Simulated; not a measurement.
The system is Te2W.

```
CELL_PARAMETERS angstrom
3.49600 0.00000 0.00000
0.00000 6.28200 0.00000
0.00000 0.00000 14.07000
ATOMIC_POSITIONS crystal
W 0.00000 0.90050 0.50000
W 0.50000 0.09950 0.00000
W 0.50000 0.54140 0.51490
W 0.00000 0.45860 0.01490
Te 0.50000 0.80020 0.36000
Te 0.00000 0.19980 0.86000
Te 0.00000 0.85170 0.11070
Te 0.50000 0.14830 0.61070
Te 0.50000 0.35590 0.15510
Te 0.00000 0.64410 0.65510
Te 0.00000 0.29410 0.40350
Te 0.50000 0.70590 0.90350
```

| Property | Result |
| --- | --- |
| Program | unnamed code |
| Task | relaxation of cell and atoms |
| Functional | LDA |
| Potentials or basis | built-in PAW |
| Cutoff | 420 eV (not typed: the program's choice for these potentials) |
| k mesh | 8 × 5 × 2 |
| Occupations | fermi-dirac, width 0.05 eV |
| Spin | no spin polarisation |

At the start: volume 25.75 Å³/atom.

Task: How do energy, volume and symmetry change on relaxing?

Result: It ends after 7 steps and the volume is 24.60 Å³/atom (-4.4 %); space group Pmn2_1 (No. 31, to 0.05 Å).

Step by step:
```
step  energy change (eV)  largest force (eV/Å)  volume (Å³)
   1              0.0000                0.3929       309.00
   2             -0.1236                0.0805       298.85
   3             -0.1296                0.0435       295.49
   4             -0.1300                0.0640       295.01
   5             -0.1303                0.0354       295.53
   6             -0.1305                0.0029       295.26
   7             -0.1271                0.0028       295.26
```

Final structure:
```
W Te
1.0
     3.45460    0.00000    0.00000
     0.00000    6.21887    0.00000
     0.00000    0.00000   13.74331
W Te
4 8
Direct
  0.00000 0.89894 0.49961
  0.50000 0.10106 0.99961
  0.50000 0.54355 0.51521
  0.00000 0.45645 0.01521
  0.50000 0.80041 0.35676
  0.00000 0.19959 0.85676
  0.00000 0.85206 0.11116
  0.50000 0.14794 0.61116
  0.50000 0.35588 0.15808
  0.00000 0.64412 0.65808
  0.00000 0.29451 0.40339
  0.50000 0.70549 0.90339
```

Caveat: the plane-wave basis is chosen anew once the cell has moved, so the energies of steps on either side of that aren't comparable; the PAW data sets come from PBE, with cores solved anew for the run's functional, which leaves a small shift of forces and pressure.

Run time: the LDA cell relaxation behind this (12 atoms in its input) needed 6.6 min of wall time on 2 threads of Arm Neoverse V1, with a peak memory of 1.1 GiB. The command was `dft run input.yaml --threads 2 --pin off --max-ram 5120MiB --backend cpu --events-out ev --progress --plain --runs-dir out`. The host was shared, so the time is rough. The program was a development build.
